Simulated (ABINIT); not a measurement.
# P2W (C2/m) in ABINIT: reference runs

Aim: a first look at P2W with PBEsol, on the cell as given and on a disturbed one.

Program: ABINIT 10.8.3 (patched build). These are calculated values, not measurements. Logs are shortened: lines on timing, memory, paths and dates and some standing lists are left out, and cuts for length are marked. The log counts tension as positive stress, the text compression.

### Step 1. Starting point

The structure is monoclinic, space group C2/m (No. 12). Conventional cell: a = 8.500 Å, b = 3.168 Å, c = 7.466 Å, α = 90.00°, β = 119.37°, γ = 90.00°. W (site symmetry m) is surrounded by 8 P at 2.46 to 2.64 Å. Around P (site symmetry m) lie 5 W at 2.49 to 2.64 Å and 3 P at 2.76 to 2.78 Å. P (site symmetry m) has 1 P at 2.19 Å and 3 W at 2.46 to 2.48 Å as nearest neighbours.

### Step 2. Single point, PBEsol

File run.abi:

```
# Pseudopotentials
pp_dirpath "./"
pseudos "W.GGA_PBE-JTH.xml, P.GGA_PBE-JTH.xml"

# Structure
acell 8.5710186121 8.5710186121 14.1086952465
rprim
     0.9370340205    -0.3492380914     0.0000000000
     0.9370340205     0.3492380914     0.0000000000
    -0.4904018891     0.0000000000     0.8714964069
ntypat 2
znucl 74 15
natom 6
typat 1 1 2 2 2 2
xred
     0.1582000000     0.1582000000     0.7065000000
     0.8418000000     0.8418000000     0.2935000000
     0.4012000000     0.4012000000     0.6032000000
     0.5988000000     0.5988000000     0.3968000000
     0.8620000000     0.8620000000     0.9759000000
     0.1380000000     0.1380000000     0.0241000000
chkprim 0
chksymtnons 0
tolsym 1.0e-6

# Plane-wave basis
ecut 20.0
pawecutdg 40.0
pawxcdev 0

# k points
kptopt 1
ngkpt 9 9 4
nshiftk 1
shiftk 0.0 0.0 0.0

# Exchange and correlation
ixc -116133

# Bands and occupations
nband 29
occopt 3
tsmear 0.05 eV

# SCF cycle
nstep 100
tolvrs 1.0e-9

# Output
iomode 3
prtwf 0
prtden 0
prteig 0
prtebands 0
```

Potentials or basis: JTH PAW PBE v2.0.

Run with:

```console
> mpirun --bind-to none -np 4 abinit run.abi > log 2>&1
```

run.abo:

```text
.Version 10.8.3 of ABINIT
 Symmetries : space group C2/m (# 12); Bravais mC (1-face-center monocl.)
================================================================================
 Values of the parameters that define the memory need of the present run
     intxc =       0    ionmov =       0      iscf =      17    lmnmax =      18
     lnmax =       6     mgfft =      60  mpssoang =       3    mqgrid =    3501
     natom =       6  nloc_mem =       2    nspden =       1   nspinor =       1
    nsppol =       1      nsym =       4    n1xccc =       1    ntypat =       2
    occopt =       3   xclevel =       2
       mpw =        2547          nfft =       77760          nkpt =          95
Pmy_natom=         2
 PAW method is used; the additional fine FFT grid is defined by:
   mgfftf=        90    nfftf =    225000
================================================================================
================================================================================

--------------------------------------------------------------------------------
------------- Echo of variables that govern the present computation ------------
--------------------------------------------------------------------------------
 -outvars: echo values of preprocessed input variables --------
            acell      8.5710186121E+00  8.5710186121E+00  1.4108695246E+01 Bohr
              amu      1.83850000E+02  3.09737620E+01
          chkprim           0
      chksymtnons           0
             ecut      2.00000000E+01 Hartree
                       outvar_i_n : Printing only first  50 k-points.
              ixc     -116133
                       outvar_i_n : Printing only first  50 k-points.
         kptrlatt        9    0    0      0    9    0      0    0    4
          kptrlen      5.38798713E+01
            natom           6
            nband          29
            ngfft          36      36      60
          ngfftdg          50      50      90
             nkpt          95
            nstep         100
             nsym           4
           ntypat           2
                       prtocc : prtvol=0, do not print more k-points.
           occopt           3
        pawecutdg      4.00000000E+01 Hartree
         pawxcdev           0
           prtden           0
        prtebands           0
           prteig           0
            prtwf           0
            rprim      9.3703402050E-01 -3.4923809140E-01  0.0000000000E+00
                       9.3703402050E-01  3.4923809140E-01  0.0000000000E+00
                      -4.9040188910E-01  0.0000000000E+00  8.7149640690E-01
          spgroup          12
           tolsym      1.00000000E-06
           tolvrs      1.00000000E-09
           tsmear      1.83746611E-03 Hartree
            typat      1  1  2  2  2  2
           useylm           1
                       outvars : Printing only first  50 k-points.
           xangst     -1.2420370652E+00 -1.1967418736E-17  4.5969073678E+00
                       6.0806965581E+00 -2.8158889789E-16  1.9096848018E+00
                       1.2016794072E+00  1.1773166712E-16  3.9247763967E+00
                       3.6369800857E+00 -1.4730294828E-16  2.5818157729E+00
                       3.7538977998E+00 -2.5392073159E-16  6.3497832982E+00
                       1.0847616931E+00  4.7213366987E-18  1.5680887129E-01
            xcart     -2.3471098915E+00 -2.2615143844E-17  8.6868959512E+00
                       1.1490851150E+01 -5.3212589712E-16  3.6087812621E+00
                       2.2708449708E+00  2.2248060720E-16  7.4167524951E+00
                       6.8728962873E+00 -2.7836222978E-16  4.8789247183E+00
                       7.0938387462E+00 -4.7984064040E-16  1.1999351393E+01
                       2.0499025119E+00  8.9220333087E-18  2.9632582084E-01
             xred      1.5820000000E-01  1.5820000000E-01  7.0650000000E-01
                       8.4180000000E-01  8.4180000000E-01  2.9350000000E-01
                       4.0120000000E-01  4.0120000000E-01  6.0320000000E-01
                       5.9880000000E-01  5.9880000000E-01  3.9680000000E-01
                       8.6200000000E-01  8.6200000000E-01  9.7590000000E-01
                       1.3800000000E-01  1.3800000000E-01  2.4100000000E-02
            znucl       74.00000   15.00000

================================================================================

 chkinp: Checking input parameters for consistency.

================================================================================
== DATASET  1 ==================================================================

--- !DatasetInfo
iteration_state: {dtset: 1, }
dimensions: {natom: 6, nkpt: 95, mband: 29, nsppol: 1, nspinor: 1, nspden: 1, mpw: 2547, }
cutoff_energies: {ecut:  20.0, pawecutdg:  40.0, }
electrons: {nelect:   4.80000000E+01, charge:   0.00000000E+00, occopt:   3.00000000E+00, tsmear:   1.83746611E-03, }
meta: {optdriver: 0, ionmov: 0, optcell: 0, iscf: 17, paral_kgb: 0, }
...

 Real(R)+Recip(G) space primitive vectors, cartesian coordinates (Bohr,Bohr^-1):
 R(1)=  8.0313360 -2.9933262  0.0000000  G(1)=  0.0622561 -0.1670383  0.0350323
 R(2)=  8.0313360  2.9933262  0.0000000  G(2)=  0.0622561  0.1670383  0.0350323
 R(3)= -6.9189308  0.0000000 12.2956772  G(3)=  0.0000000  0.0000000  0.0813294
 Unit cell volume ucvol=  5.9118620E+02 bohr^3
 Angles (23,13,12)=  1.17356348E+02  1.17356348E+02  4.08814409E+01 degrees

 Coarse grid specifications (used for wave-functions):

[... 88 lines left out ...]
- [  1.37004290E-03,   2.76343788E-20,   2.75533399E-03, ]
- [ -1.36930041E-03,  -5.91920498E-20,  -8.58402418E-04, ]
- [  1.36930041E-03,   8.62971041E-20,   8.58402418E-04, ]
force_length_stats: {min:   1.28959550E-03, max:   3.07715501E-03, mean:   1.99428960E-03, }
...

 Integrated electronic density in atomic spheres:
 ------------------------------------------------
 Atom  Sphere_radius  Integrated_density
    1        2.41189         11.84751730
    2        2.41189         11.84751730
    3        1.60765          1.55921609
    4        1.60765          1.55921609
    5        1.60765          1.58147621
    6        1.60765          1.58147621

================================================================================

 ----iterations are completed or convergence reached----

 Mean square residual over all n,k,spin=   11.672E-07; max=  25.369E-05
 reduced coordinates (array xred) for    6 atoms
       0.158200000000      0.158200000000      0.706500000000
       0.841800000000      0.841800000000      0.293500000000
       0.401200000000      0.401200000000      0.603200000000
       0.598800000000      0.598800000000      0.396800000000
       0.862000000000      0.862000000000      0.975900000000
       0.138000000000      0.138000000000      0.024100000000
 rms dE/dt=  1.2329E-02; max dE/dt=  2.4399E-02; dE/dt below (all hartree)
    1      -0.001309344385     -0.001309344385      0.016857222104
    2       0.001309344385      0.001309344385     -0.016857222104
    3       0.011003274923      0.011003274923      0.024399465365
    4      -0.011003274923     -0.011003274923     -0.024399465365
    5       0.010997311721      0.010997311721      0.001080544270
    6      -0.010997311721     -0.010997311721     -0.001080544270

 cartesian coordinates (angstrom) at end:
    1     -1.24203706521970    -0.00000000000000     4.59690736776697
    2      6.08069655813460    -0.00000000000000     1.90968480175457
    3      1.20167940724474     0.00000000000000     3.92477639665540
    4      3.63698008567017    -0.00000000000000     2.58181577286615
    5      3.75389779976632    -0.00000000000000     6.34978329823608
    6      1.08476169314859     0.00000000000000     0.15680887128547

 cartesian forces (hartree/bohr) at end:
    1      0.00016302946107    -0.00000000000000    -0.00127924898083
    2     -0.00016302946107    -0.00000000000000     0.00127924898083
    3     -0.00137004290221    -0.00000000000000    -0.00275533399362
    4      0.00137004290221     0.00000000000000     0.00275533399362
    5     -0.00136930041037    -0.00000000000000    -0.00085840241838
    6      0.00136930041037     0.00000000000000     0.00085840241838
 frms,max,avg= 1.2357534E-03 2.7553340E-03   0.000E+00  0.000E+00  0.000E+00 h/b

 cartesian forces (eV/Angstrom) at end:
    1      0.00838331195352    -0.00000000000000    -0.06578162745592
    2     -0.00838331195352    -0.00000000000000     0.06578162745592
    3     -0.07045043861063    -0.00000000000000    -0.14168497063566
    4      0.07045043861063     0.00000000000000     0.14168497063566
    5     -0.07041225814497    -0.00000000000000    -0.04414082710981
    6      0.07041225814497     0.00000000000000     0.04414082710981
 frms,max,avg= 6.3544994E-02 1.4168497E-01   0.000E+00  0.000E+00  0.000E+00 e/A
 length scales=  8.571018612100  8.571018612100 14.108695246500 bohr
              =  4.535587720672  4.535587720672  7.465999994958 angstroms
 Fermi (or HOMO) energy (hartree) =   0.40087   Average Vxc (hartree)=  -0.44866
 Eigenvalues (hartree) for nkpt=  95  k points:
 kpt#   1, nband= 29, wtk=  0.00309, kpt=  0.0000  0.0000  0.0000 (reduced coord)
  -2.32660   -2.32611   -1.02041   -1.01206   -1.01201   -1.01113   -1.01110   -1.01042
  -0.16738   -0.08051   -0.00047    0.08692    0.11407    0.15581    0.16393    0.26132
   0.26935    0.26961    0.27980    0.29076    0.31579    0.32173    0.33697    0.38918
   0.41688    0.43916    0.46604    0.50961    0.53435
      occupation numbers for kpt#   1
   2.00000    2.00000    2.00000    2.00000    2.00000    2.00000    2.00000    2.00000
   2.00000    2.00000    2.00000    2.00000    2.00000    2.00000    2.00000    2.00000
   2.00000    2.00000    2.00000    2.00000    2.00000    2.00000    2.00000    1.99655
   0.00033    0.00000    0.00000    0.00000    0.00000
 prteigrs : prtvol=0 or 1, do not print more k-points.

--- !EnergyTerms
iteration_state     : {dtset: 1, }
comment             : Components of total free energy in Hartree
kinetic             :  2.43021795783408E+01
hartree             :  3.44184303380816E+01
xc                  : -2.44192825779401E+01
Ewald energy        : -1.32741766509317E+02
psp_core            :  7.78815813164925E+00
local_psp           : -8.81333191215241E+01
PAW spherical_terms :  1.38608807646112E+01
internal            : -1.64924719396099E+02
'-kT*entropy'       : -5.83048988540747E-04
total_energy        : -1.64925302445087E+02
total_energy_eV     : -4.48784610656850E+03
...

--- !EnergyTermsDC
iteration_state     : {dtset: 1, }
comment             : '"Double-counting" decomposition of free energy'
band_energy         : -1.56110665422044E+01
Ewald energy        : -1.32741766509317E+02
psp_core            :  7.78815813164925E+00
xc_dc               : -4.03534318682457E+01
PAW spherical_terms :  1.59933895569148E+01
internal            : -1.64924717231203E+02
'-kT*entropy'       : -5.83048988540747E-04
total_energy_dc     : -1.64925300280192E+02
total_energy_dc_eV  : -4.48784604765870E+03
...

--- !EnergyTermsWithPAWCore
iteration_state     : {dtset: 1, }
comment             : 'Components of total free energy, including PAW core contributions'
Total energy        : -3.36427189118248E+04
Total energy DC     : -3.36427189096599E+04
Total energy (eV)   : -9.15465018674634E+05
Total energy DC (eV): -9.15465018615724E+05
...

 Cartesian components of stress tensor (hartree/bohr^3)
  sigma(1 1)=  7.54909686E-05  sigma(3 2)=  0.00000000E+00
  sigma(2 2)=  7.75859096E-05  sigma(3 1)= -9.30584792E-06
  sigma(3 3)=  6.10948320E-05  sigma(2 1)=  0.00000000E+00

-Cartesian components of stress tensor (GPa)         [Pressure= -2.1004E+00 GPa]
- sigma(1 1)=  2.22102098E+00  sigma(3 2)=  0.00000000E+00
- sigma(2 2)=  2.28265627E+00  sigma(3 1)= -2.73787498E-01
- sigma(3 3)=  1.79747202E+00  sigma(2 1)=  0.00000000E+00

== END DATASET(S) ==============================================================
================================================================================

 -outvars: echo values of variables after computation  --------
            acell      8.5710186121E+00  8.5710186121E+00  1.4108695246E+01 Bohr
           etotal     -1.6492530028E+02
            fcart      1.6302946107E-04 -1.8787342944E-20 -1.2792489808E-03
                      -1.6302946107E-04 -3.5422765680E-20  1.2792489808E-03
                      -1.3700429022E-03 -5.2932452854E-22 -2.7553339936E-03
                       1.3700429022E-03  2.7634378841E-20  2.7553339936E-03
                      -1.3693004104E-03 -5.9192049825E-20 -8.5840241838E-04
                       1.3693004104E-03  8.6297104137E-20  8.5840241838E-04
            rprim      9.3703402050E-01 -3.4923809140E-01  0.0000000000E+00
                       9.3703402050E-01  3.4923809140E-01  0.0000000000E+00
                      -4.9040188910E-01  0.0000000000E+00  8.7149640690E-01
           strten      7.5490968592E-05  7.7585909567E-05  6.1094832032E-05
                       0.0000000000E+00 -9.3058479176E-06  0.0000000000E+00
           xangst     -1.2420370652E+00 -1.1967418736E-17  4.5969073678E+00
                       6.0806965581E+00 -2.8158889789E-16  1.9096848018E+00
                       1.2016794072E+00  1.1773166712E-16  3.9247763967E+00
                       3.6369800857E+00 -1.4730294828E-16  2.5818157729E+00
                       3.7538977998E+00 -2.5392073159E-16  6.3497832982E+00
                       1.0847616931E+00  4.7213366987E-18  1.5680887129E-01
             xred      1.5820000000E-01  1.5820000000E-01  7.0650000000E-01
                       8.4180000000E-01  8.4180000000E-01  2.9350000000E-01
                       4.0120000000E-01  4.0120000000E-01  6.0320000000E-01
                       5.9880000000E-01  5.9880000000E-01  3.9680000000E-01
                       8.6200000000E-01  8.6200000000E-01  9.7590000000E-01
                       1.3800000000E-01  1.3800000000E-01  2.4100000000E-02
 Calculation completed.
```

It took 95 s on 4 MPI ranks of Arm Neoverse V2, shared host; peak memory 0.76 GiB.

What came out:

| Item | Value |
| --- | --- |
| Free energy | -4487.8460 eV |
| Pressure | -2.1 GPa |
| Largest force | 0.158 eV/Å |
| Band gap on the k mesh | none (metal or under the smearing width) |
| Valence electrons inside the program's atomic spheres | W 11.85; P 1.56, 1.58 |

Forces on the atoms (eV/Å):
```
W    0.008  0.000 -0.066
W   -0.008  0.000  0.066
P   -0.070  0.000 -0.142
P    0.070  0.000  0.142
P   -0.070  0.000 -0.044
P    0.070  0.000  0.044
```

Levels at points of the mesh, in eV from the Fermi level:
```csv
k point,band 21,band 22,band 23,band 24,band 25,band 26,band 27,band 28
"(0.00, 0.00, 0.00)",-2.32,-2.15,-1.74,-0.32,0.44,1.04,1.77,2.96
"(0.00, 0.00, 0.50)",-2.96,-1.54,-1.48,-1.04,1.49,1.71,2.06,2.28
```

Caveat: the PAW data sets were made with another functional, which shifts forces and pressure a little. Spin-orbit coupling is left out, which matters for the levels of W.

(Part 1 of 2 ends here.)
